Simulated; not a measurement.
A plane-wave DFT run (scalar-relativistic PAW potentials unless the input names others): input and command.

```yaml
crystal:
  lattice:
    - [-1.9447789286, 1.9447789286, 3.1957860527]
    - [1.9447789286, -1.9447789286, 3.1957860527]
    - [1.9447789286, 1.9447789286, -3.1957860527]
  atoms:
    - { symbol: Ca, position: [0.0, 0.0, 0.0] }
    - { symbol: C, position: [0.5985939579, 0.5985939579, 0.0] }
    - { symbol: C, position: [0.4014060421, 0.4014060421, 0.0] }
basis:
  ecutwfc: 420
kpoints:
  mp_grid: { grid: [1, 1, 1] }
hamiltonian:
  xc: pbe
scf:
  occupations: { method: gaussian, width: 0.05 }
  max_iter: 50
output:
  forces: true
  eigenvalues: true
  stress: true
```

```bash
dft run input.yaml --threads 2 --pin off --max-ram 5120MiB --backend cpu --events-out ev --progress --plain --runs-dir out
```

Abridged log:
```
Pseudopotentials: kind: paw
Pseudopotential: Ca, paw, valence charge 10, recommended cutoff 420 eV (normal)
Pseudopotential: C, paw, valence charge 4, recommended cutoff 420 eV (normal)
Functional definition: PBE
Crystal: 3 atoms, lattice volume = 48.348 Å³
Basis set: ecut = 420 eV, 951 PW (Γ), exchange–correlation on 60×60×60 points (8 copies of the dense FFT grid, shifted against one another)
Bands: 13, of which v1, the nominal top of the filled ones, is band 9 counted from 1 (8 counted from 0)
Symmetry: 16 space group operations
Space group: I4/mmm (ITA 139), of the structure as read, at distance tolerance 3.6e-5 Å
k-points: 1
Initial density: superposition of atomic densities (neutral atoms: chi_scale 0, normalization atom), corrected by the library's trained network
Initial wavefunctions: pseudopotential atomic-orbital guess
Functional: x = pbe(κ = 0.804, μ = 0.21951497), c = pbe(β = 0.06672455)
SCF iter   1: F=—  HF=-2315.606123 eV  |F-HF|=—  |Δ(HF+E_count)|=         —  Δρ=3.90e-2  dr2=1.14e0  ethr=1.77e-3  ⟨swp⟩=6.0  Hψ=72  notcnv=0
SCF iter   2: F=—  HF=-2315.176042 eV  |F-HF|=—  |Δ(HF+E_count)|=   4.30e-1  Δρ=1.61e-2  dr2=5.26e-2  ethr=1.77e-3  ⟨swp⟩=3.0  Hψ=31  notcnv=0
SCF iter   3: F=—  HF=-2315.178879 eV  |F-HF|=—  |Δ(HF+E_count)|=   2.84e-3  Δρ=6.44e-3  dr2=8.99e-3  ethr=2.92e-4  ⟨swp⟩=2.0  Hψ=20  notcnv=0
SCF iter   4: F=—  HF=-2315.181065 eV  |F-HF|=—  |Δ(HF+E_count)|=   2.19e-3  Δρ=5.11e-4  dr2=6.80e-5  ethr=5.00e-5  ⟨swp⟩=2.0  Hψ=21  notcnv=0
SCF iter   5: F=—  HF=-2315.181071 eV  |F-HF|=—  |Δ(HF+E_count)|=   6.50e-6  Δρ=1.10e-4  dr2=2.50e-6  ethr=3.78e-7  ⟨swp⟩=2.0  Hψ=18  notcnv=0
SCF iter   6: F=-2315.181074 eV  HF=-2315.181074 eV  |F-HF|=2.17e-8  |Δ(HF+E_count)|=   2.65e-6  Δρ=8.75e-6  dr2=1.52e-8  ethr=5.56e-10  ⟨swp⟩=6.0  Hψ=67  notcnv=0
SCF 1 converged in 6 iterations: F = -2315.181074 eV  dr2 = 1.52e-8
SCF converged after 6 iterations
Free energy (F): -2315.181074 eV
Harris-Foulkes:  -2315.181074 eV  (|F-HF|=2.17e-8)
Internal energy: -2315.181074 eV  (E = F + TS)
E sigma→0 (E₀):  -2315.181074 eV
Fermi energy:    6.670208 eV
--- Forces (eV/Å), atoms counted from 1 ---
  atom   1  Ca     0.00000000     0.00000000     0.00000000
  atom   2  C      0.00000000     0.00000000    -5.39021863
  atom   3  C      0.00000000     0.00000000     5.39021863
--- Stress (GPa, compression-positive) ---
       18.020105       0.000000       0.000000
        0.000000      18.020105       0.000000
        0.000000       0.000000      15.730420
  P = ⅓ Tr σ = 17.2569 GPa (172.569 kbar)
```

Task: What is wrong with this input?

Result: The fault is one k-point for a small cell (kpoints.mp_grid.grid: [10, 10, 10] → [1, 1, 1], the first being the value of the sound run). Setting it back cures it. The run converged all the same, with an energy at zero smearing 1.2 eV/atom above the reference's, pressure 17.26 GPa, largest force 5.390 eV/Å, gap on the mesh 3.03 eV, so convergence alone doesn't show that an input is right. A reference run from the same start on usual settings converged with pressure 0.02 GPa, largest force 0.000 eV/Å, gap on the mesh 1.36 eV.

It took 0.3 s on 2 threads of Arm Neoverse V1, on a shared host, peak memory 0.25 GiB.